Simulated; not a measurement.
**LaSi (Cmcm): how the settings move a single-point run**

Aim: see which settings change the result for LaSi (Cmcm), by how much, and at what cost.

Program: an electronic-structure code. Level of theory: reference: DFT PBE, scalar-relativistic, plane waves, PAW. These are calculated values, not measurements.

1 further run of the same task is left out (it didn't finish).

## Step 1: Starting point

It takes space group Cmcm (No. 63, orthorhombic). The conventional cell has a = 4.587 Å, b = 13.464 Å, c = 6.639 Å, α = 90.00°, β = 90.00°, γ = 90.00°. Around La (site symmetry m2m) lie 6 Si at 3.17 to 3.23 Å. La (site symmetry m2m) is surrounded by 8 Si at 3.14 to 3.24 Å and 5 La at 3.60 to 3.79 Å. Si (site symmetry m) has 2 Si at 2.48 to 2.60 Å and 7 La at 3.14 to 3.24 Å as nearest neighbours.

Coordinates:

```cif
data_structure
_symmetry_space_group_name_H-M 'Cmcm'
_symmetry_Int_Tables_number 63
_cell_length_a 4.5866
_cell_length_b 13.4644
_cell_length_c 6.6390
_cell_angle_alpha 90.000
_cell_angle_beta 90.000
_cell_angle_gamma 90.000
_cell_volume 410.00
loop_
_atom_site_label
_atom_site_type_symbol
_atom_site_symmetry_multiplicity
_atom_site_Wyckoff_symbol
_atom_site_fract_x
_atom_site_fract_y
_atom_site_fract_z
_atom_site_occupancy
La1 La 4 c 0.00000 0.72478 0.25000 1
La2 La 4 c 0.50000 0.94862 0.25000 1
Si1 Si 8 f 0.00000 0.90872 0.93708 1
```

## Step 2: The reference run

Input file input.yaml:

```yaml
crystal:
  lattice:
    - [2.2932988327, -6.7321905657, 0.0]
    - [2.2932988327, 6.7321905657, 0.0]
    - [0.0, 0.0, 6.6389898985]
  atoms:
    - { symbol: La, position: [0.2752207989, 0.7247792011, 0.25] }
    - { symbol: La, position: [0.7247792011, 0.2752207989, 0.75] }
    - { symbol: La, position: [0.5513837945, 0.4486162055, 0.25] }
    - { symbol: La, position: [0.4486162055, 0.5513837945, 0.75] }
    - { symbol: Si, position: [0.0912828287, 0.9087171713, 0.9370757358] }
    - { symbol: Si, position: [0.9087171713, 0.0912828287, 0.0629242642] }
    - { symbol: Si, position: [0.9087171713, 0.0912828287, 0.4370757358] }
    - { symbol: Si, position: [0.0912828287, 0.9087171713, 0.5629242642] }
basis:
  ecutwfc: 420
  ecutrho_ratio: 4
kpoints:
  mp_grid: { grid: [8, 8, 4] }
  band_path:
    path:
      - [[0.0, 0.0, 0.0], [-0.5, 0.5, 0.0], [-0.27901005, 0.72098995, 0.0]]
      - [[0.27901005, 0.27901005, 0.0], [0.0, 0.0, 0.0], [0.0, 0.0, 0.5], [0.27901005, 0.27901005, 0.5]]
      - [[-0.27901005, 0.72098995, 0.5], [-0.5, 0.5, 0.5], [-0.5, 0.5, 0.0]]
      - [[0.0, 0.0, 0.0], [0.0, 0.5, 0.0], [0.0, 0.5, 0.5], [0.0, 0.0, 0.5], [-0.5, 0.5, 0.5]]
    npoints: 14
hamiltonian:
  xc: pbe
scf:
  occupations: { method: gaussian, width: 0.05 }
  n_extra_bands: 31
output:
  forces: true
  stress: true
  eigenvalues: true
  populations: true
  hubbard: { sites: [{ species: La, l: f }] }
  dos: { projected: true, de: 0.02, nscf_kmesh: { grid: [12, 12, 6] } }
  bader: true
  write_density: true
  write_potential: true
  elf: true
  volumetric_format: npy
```

Command:

```sh
$ dft run input.yaml --threads 4 --pin off --max-ram 8192MiB --backend cpu --events-out ev --progress --plain --runs-dir out
```

## Step 3: Variant: mp_grid.grid [5, 5, 3]

Input file input.yaml:

```yaml
crystal:
  lattice:
    - [2.2932988327, -6.7321905657, 0.0]
    - [2.2932988327, 6.7321905657, 0.0]
    - [0.0, 0.0, 6.6389898985]
  atoms:
    - { symbol: La, position: [0.2752207989, 0.7247792011, 0.25] }
    - { symbol: La, position: [0.7247792011, 0.2752207989, 0.75] }
    - { symbol: La, position: [0.5513837945, 0.4486162055, 0.25] }
    - { symbol: La, position: [0.4486162055, 0.5513837945, 0.75] }
    - { symbol: Si, position: [0.0912828287, 0.9087171713, 0.9370757358] }
    - { symbol: Si, position: [0.9087171713, 0.0912828287, 0.0629242642] }
    - { symbol: Si, position: [0.9087171713, 0.0912828287, 0.4370757358] }
    - { symbol: Si, position: [0.0912828287, 0.9087171713, 0.5629242642] }
basis:
  ecutwfc: 420
  ecutrho_ratio: 4
kpoints:
  mp_grid: { grid: [5, 5, 3] }
hamiltonian:
  xc: pbe
scf:
  occupations: { method: gaussian, width: 0.05 }
output:
  forces: true
  stress: true
```

## Step 4: Changing settings: hubbard.sites [{species: La, l: f, u_eff: 5.0}], hubbard.double_counting fll, occupations.method tetrahedron, lower_state_search off, width left out

Input file input.yaml:

```yaml
crystal:
  lattice:
    - [2.2932988327, -6.7321905657, 0.0]
    - [2.2932988327, 6.7321905657, 0.0]
    - [0.0, 0.0, 6.6389898985]
  atoms:
    - { symbol: La, position: [0.2752207989, 0.7247792011, 0.25] }
    - { symbol: La, position: [0.7247792011, 0.2752207989, 0.75] }
    - { symbol: La, position: [0.5513837945, 0.4486162055, 0.25] }
    - { symbol: La, position: [0.4486162055, 0.5513837945, 0.75] }
    - { symbol: Si, position: [0.0912828287, 0.9087171713, 0.9370757358] }
    - { symbol: Si, position: [0.9087171713, 0.0912828287, 0.0629242642] }
    - { symbol: Si, position: [0.9087171713, 0.0912828287, 0.4370757358] }
    - { symbol: Si, position: [0.0912828287, 0.9087171713, 0.5629242642] }
basis:
  ecutwfc: 420
  ecutrho_ratio: 4
kpoints:
  mp_grid: { grid: [8, 8, 4] }
hamiltonian:
  xc: pbe
  hubbard: { sites: [{ species: La, l: f, u_eff: 5.0 }], double_counting: fll }
scf:
  occupations: { method: tetrahedron }
  lower_state_search: "off"
output:
  forces: true
  stress: true
```

## Step 5: Changed: xc_grid 2, xc rpbe, chi_scale 0.0

Input file input.yaml:

```yaml
crystal:
  lattice:
    - [2.2932988327, -6.7321905657, 0.0]
    - [2.2932988327, 6.7321905657, 0.0]
    - [0.0, 0.0, 6.6389898985]
  atoms:
    - { symbol: La, position: [0.2752207989, 0.7247792011, 0.25] }
    - { symbol: La, position: [0.7247792011, 0.2752207989, 0.75] }
    - { symbol: La, position: [0.5513837945, 0.4486162055, 0.25] }
    - { symbol: La, position: [0.4486162055, 0.5513837945, 0.75] }
    - { symbol: Si, position: [0.0912828287, 0.9087171713, 0.9370757358] }
    - { symbol: Si, position: [0.9087171713, 0.0912828287, 0.0629242642] }
    - { symbol: Si, position: [0.9087171713, 0.0912828287, 0.4370757358] }
    - { symbol: Si, position: [0.0912828287, 0.9087171713, 0.5629242642] }
basis:
  ecutwfc: 420
  ecutrho_ratio: 4
  xc_grid: 2
kpoints:
  mp_grid: { grid: [8, 8, 4] }
hamiltonian:
  xc: rpbe
scf:
  occupations: { method: gaussian, width: 0.05 }
  initial_density: { chi_scale: 0.0 }
output:
  forces: true
  stress: true
  write_density: true
  write_potential: true
  elf: true
  volumetric_format: npy
```

## Step 6: Variant: symmetry.detect false, pseudopotentials.kind paw, pseudopotentials.source jth

Input file input.yaml:

```yaml
crystal:
  lattice:
    - [2.2932988327, -6.7321905657, 0.0]
    - [2.2932988327, 6.7321905657, 0.0]
    - [0.0, 0.0, 6.6389898985]
  atoms:
    - { symbol: La, position: [0.2752207989, 0.7247792011, 0.25] }
    - { symbol: La, position: [0.7247792011, 0.2752207989, 0.75] }
    - { symbol: La, position: [0.5513837945, 0.4486162055, 0.25] }
    - { symbol: La, position: [0.4486162055, 0.5513837945, 0.75] }
    - { symbol: Si, position: [0.0912828287, 0.9087171713, 0.9370757358] }
    - { symbol: Si, position: [0.9087171713, 0.0912828287, 0.0629242642] }
    - { symbol: Si, position: [0.9087171713, 0.0912828287, 0.4370757358] }
    - { symbol: Si, position: [0.0912828287, 0.9087171713, 0.5629242642] }
  symmetry: { detect: false }
basis:
  ecutwfc: 420
  ecutrho_ratio: 4
kpoints:
  mp_grid: { grid: [8, 8, 4] }
hamiltonian:
  xc: pbe
  pseudopotentials: { kind: paw, source: jth }
scf:
  occupations: { method: gaussian, width: 0.05 }
output:
  forces: true
  stress: true
  write_density: true
  write_potential: true
  elf: true
  volumetric_format: npy
```

## Step 7: Variant: mp_grid.shift [0.5, 0.5, 0.5], dr2_threshold 1.0e-08

Input file input.yaml:

```yaml
crystal:
  lattice:
    - [2.2932988327, -6.7321905657, 0.0]
    - [2.2932988327, 6.7321905657, 0.0]
    - [0.0, 0.0, 6.6389898985]
  atoms:
    - { symbol: La, position: [0.2752207989, 0.7247792011, 0.25] }
    - { symbol: La, position: [0.7247792011, 0.2752207989, 0.75] }
    - { symbol: La, position: [0.5513837945, 0.4486162055, 0.25] }
    - { symbol: La, position: [0.4486162055, 0.5513837945, 0.75] }
    - { symbol: Si, position: [0.0912828287, 0.9087171713, 0.9370757358] }
    - { symbol: Si, position: [0.9087171713, 0.0912828287, 0.0629242642] }
    - { symbol: Si, position: [0.9087171713, 0.0912828287, 0.4370757358] }
    - { symbol: Si, position: [0.0912828287, 0.9087171713, 0.5629242642] }
basis:
  ecutwfc: 420
  ecutrho_ratio: 4
kpoints:
  mp_grid: { grid: [8, 8, 4], shift: [0.5, 0.5, 0.5] }
hamiltonian:
  xc: pbe
scf:
  occupations: { method: gaussian, width: 0.05 }
  convergence: { dr2_threshold: 1.0e-08 }
output:
  forces: true
  stress: true
  write_density: true
  write_potential: true
  elf: true
  volumetric_format: npy
```

Q: Predict the outcome of this session. Wanted: for each run, ending; energy change; pressure; gap; force.

**Answer**, as computed:

| run | ending | energy change | pressure (GPa) | gap (eV) | force (eV/Å) | cycles | time |
| --- | --- | --- | --- | --- | --- | --- | --- |
| reference | converged | 0 | 0.0 | 0.00 | 0.01 | 6 | 67 s |
| 1: mp_grid.grid [5, 5, 3] | converged | +1.3 meV/atom | -0.1 | 0.00 | 0.04 | 6 | 2.5 s |
| 2: hubbard.sites [{species: La, l: f, u_eff: 5.0}], hubbard.double_counting fll, occupations.method tetrahedron, lower_state_search off, width left out | converged | +123.8 meV/atom (σ→0) (U changed: no physical gain or loss) | 1.1 | 0.00 | 0.06 | 7 | 14 s |
| 3: xc_grid 2, xc rpbe, chi_scale 0.0 | converged | not comparable | 1.5 | 0.00 | 0.02 | 8 | 15 s |
| 4: symmetry.detect false, pseudopotentials.kind paw, pseudopotentials.source jth | converged | not comparable | 0.1 | 0.00 | 0.01 | 8 | 42 s |
| 5: mp_grid.shift [0.5, 0.5, 0.5], dr2_threshold 1.0e-08 | converged | -0.8 meV/atom | 0.0 | 0.00 | 0.03 | 7 | 8.2 s |

Times don't compare one to one where runs were asked for different outputs or read a saved state (see the inputs); cycles may leave out searches for a lower state.

Residual by cycle in the longest SCF loop of each run; runs are numbered as in the table. The quantity is the density residual dr2, in eV.

```csv
cycle,reference,run 1,run 2,run 3,run 4,run 5
1,0.0844,0.0696,1.22,3.96,1.28,0.078
2,0.0198,0.0154,0.47,1.29,0.438,0.0183
3,9.6e-4,9.3e-4,0.0102,0.0239,0.0182,8.9e-4
4,5.1e-5,4.1e-5,3.9e-4,0.00142,8.9e-4,3.9e-5
5,2.3e-6,1.4e-6,2.7e-5,1.3e-4,7.7e-5,1.9e-6
6,9.9e-8,5.3e-8,1.5e-6,1.3e-5,6.8e-6,7.5e-8
7,-,-,6.6e-8,8.7e-7,6.2e-7,4.0e-9
8,-,-,-,2.0e-8,2.3e-8,-
```

**Reading.** Of the converged runs whose energies compare with the reference's, «mp_grid.grid [5, 5, 3]» moves the energy most (+1.3 meV/atom). Run 4 ran under the cutoff that the potentials recommend, as the log warns, so basis error is mixed into its values, and swamps them where the cutoff is far short. A changed U is a change of model: its shifts are not errors of convergence.

Run times: 6 timed runs behind this (inputs of 8 atoms) needed 2.5 to 67 s of wall time each (median 14 s), on 4 threads of Arm Neoverse V1. Of these: PBE single point, 67 s. The hosts were shared with other jobs. The program was a development build.
